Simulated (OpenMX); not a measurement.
LiO:

```xyz
2
Lattice="2.5381 0.0000 0.0000 0.0000 2.5381 0.0000 0.0000 0.0000 2.5381" Properties=species:S:1:pos:R:3 pbc="T T T"
O     0.0000    0.0000    0.0000
Li    1.2691    1.2691    1.2691
```

The cell comes from a database or a generator and needn't be the stable form of this composition.

* Program: OpenMX 3.8.5
* Task: single point
* Functional: PBE
* Potentials or basis: OpenMX 2013 PBE set, O6.0-s2p2d1, Li8.0-s3p2, grid cutoff 400 Ry
* k mesh: 11 × 11 × 11
* Occupations: fermi-dirac, width 0.05 eV
* Spin: no spin polarisation

On this cell: pressure -4.0 GPa; largest force zero by symmetry; band gap on the k mesh none (metal or under the smearing width).

The same run follows on a disturbed copy (atoms moved at random, drawn with an rms of 0.05 Å):

```
O Li
1.0
     2.53812    0.00000    0.00000
     0.00000    2.53812    0.00000
     0.00000    0.00000    2.53812
O Li
1 1
Direct
  0.99452 0.00908 0.99971
  0.48069 0.49336 0.50231
```

Question: What changes?

Answer: The energy (extrapolated to zero smearing) moves by +0.9 meV/atom; pressure -3.9 GPa; largest force 0.052 eV/Å; band gap on the k mesh none (metal or under the smearing width).

Forces on the atoms (eV/Å):
```
O   -0.027 -0.039  0.006
Li   0.026  0.043 -0.010
```

Caveats: the basis of atomic orbitals isn't converged, which shifts pressures, moduli and gaps; an odd number of electrons without spin polarisation forces a metal; a magnetic or distorted state may lie lower.

Of two timed runs behind this (PBE single point; inputs of 2 atoms), the shorter took 92 s of wall time and the longer 99 s, on one thread of AMD EPYC 9R45 (Zen 5). Launch command: `openmx LiO.dat -nt 1 > LiO.std`. The hosts were shared, so the times are rough.
